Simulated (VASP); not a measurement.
## WS2: relaxation of cell and atoms with LDA

Slab: WS2, a slab with vacuum.

```xyz
9
Lattice="3.1293 0.0000 0.0000 -1.5647 2.7101 0.0000 0.0000 0.0000 33.6250" Properties=species:S:1:pos:R:3 pbc="T T T"
S     0.0000    1.8067    9.1656
S     0.0000    1.8067   12.2906
S     1.5647    0.9034   15.2488
S     1.5647    0.9034   18.3762
S     0.0000    1.8067   21.3344
S     0.0000    1.8067   24.4594
W     1.5647    0.9034   10.7266
W     0.0000    1.8067   16.8125
W     1.5647    0.9034   22.8984
```

- Program: VASP 6.6.1
- Task: relaxation of cell and atoms
- Functional: LDA
- Potentials or basis: VASP PAW LDA potentials, release 64 (S, W_sv)
- Cutoff: 600 eV
- k mesh: 12 × 12 × 1
- Occupations: gaussian, width 0.03 eV
- Spin: no spin polarisation
- Further INCAR settings: ALGO = Normal; EDIFF = 1e-07; IBRION = 2; EDIFFG = -0.005; NSW = 90; ISIF = 3

- Relaxed volume: 31.68 Å³/atom
- Relaxed cell: a = 3.129 Å, b = 3.129 Å, c = 33.625 Å, α = 90.00°, β = 90.00°, γ = 120.00°
- Space group after relaxing (to 0.05 Å): P-6m2 (No. 187)
- Energy gained by relaxing: 0.0 meV/atom
- Ionic steps: 3
- Band gap on the k mesh: 1.11 eV, indirect (least direct gap 1.92 eV)

Final structure:
```xyz
9
Lattice="3.1292 0.0000 0.0000 -1.5646 2.7099 0.0000 0.0000 0.0000 33.6250" Properties=species:S:1:pos:R:3 pbc="T T T"
S     0.0000    1.8066    9.1656
S     0.0000    1.8066   12.2905
S     1.5646    0.9033   15.2489
S     1.5646    0.9033   18.3761
S     0.0000    1.8066   21.3345
S     0.0000    1.8066   24.4594
W     1.5646    0.9033   10.7267
W     0.0000    1.8066   16.8125
W     1.5646    0.9033   22.8983
```

Levels at points of the mesh, in eV from the valence-band top:
| k point | band 36 | band 37 | band 38 | band 39 | band 40 | band 41 | band 42 | band 43 |
| --- | --- | --- | --- | --- | --- | --- | --- | --- |
| (0.00, 0.00, 0.00) | -1.92 | -1.03 | -0.39 | 0.00 | 2.44 | 2.44 | 2.45 | 2.45 |
| (0.50, 0.00, 0.00) | -1.63 | -1.60 | -1.51 | -1.47 | 2.46 | 2.48 | 2.50 | 2.75 |

Run time: 4.4 min on 8 MPI ranks on Intel(R) Xeon(R) Platinum 8488C (Sapphire Rapids), on a shared host, peak memory 0.54 GiB a rank.

Caveat: spin-orbit coupling is left out, which moves the levels of the heavy elements.
